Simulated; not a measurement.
Theory: DFT PBEsol, scalar-relativistic, plane waves, PAW.

Cutoff 420 eV; k points 9×9×9 on the computed 5-atom cell (Γ-centred); Gaussian smearing, width 0.10 eV; no spin polarisation.

```yaml
crystal:
  lattice:
    - [3.13001, 1.80711, 3.26948]
    - [-3.13001, 1.80711, 3.26948]
    - [0.00000, -3.61422, 3.26948]
  atoms:
    - { symbol: K, position: [0.99470, 0.99470, 0.99470] }
    - { symbol: S, position: [0.43650, 0.43650, 0.43650] }
    - { symbol: O, position: [0.53305, 0.53305, 0.15349] }
    - { symbol: O, position: [0.15349, 0.53305, 0.53305] }
    - { symbol: O, position: [0.53305, 0.15349, 0.53305] }
```

Is this geometry at equilibrium? Which atom feels the largest force?

It isn't. Atom 4 (O) feels (-4.58, -2.64, -1.70) eV/Å, 5.551 eV/Å in size, and symmetry-related atoms feel the same size.

Give all forces and the stress.

```tsv
atom	Fx	Fy	Fz
K1	0.000	0.000	-0.170
S2	0.000	0.000	5.271
O3	0.000	5.284	-1.700
O4	-4.576	-2.642	-1.700
O5	4.576	-2.642	-1.700
```
Stress (GPa, compression positive):
```
13.00  0.00  0.00
 0.00 13.00  0.00
 0.00  0.00  0.65
```

The cell has an odd number of electrons and was run without spin polarisation, which forces a half-filled band: energy, forces and stress belong to that artificial state.

The PBEsol single point behind this (5 atoms in its input) took 27 s (wall time) on one thread (processor not recorded). Command: `dft run input.yaml --threads 1 --pin off --max-ram 1331MiB --backend cpu --events-out ev --progress --plain --runs-dir out`. The program was a development build.
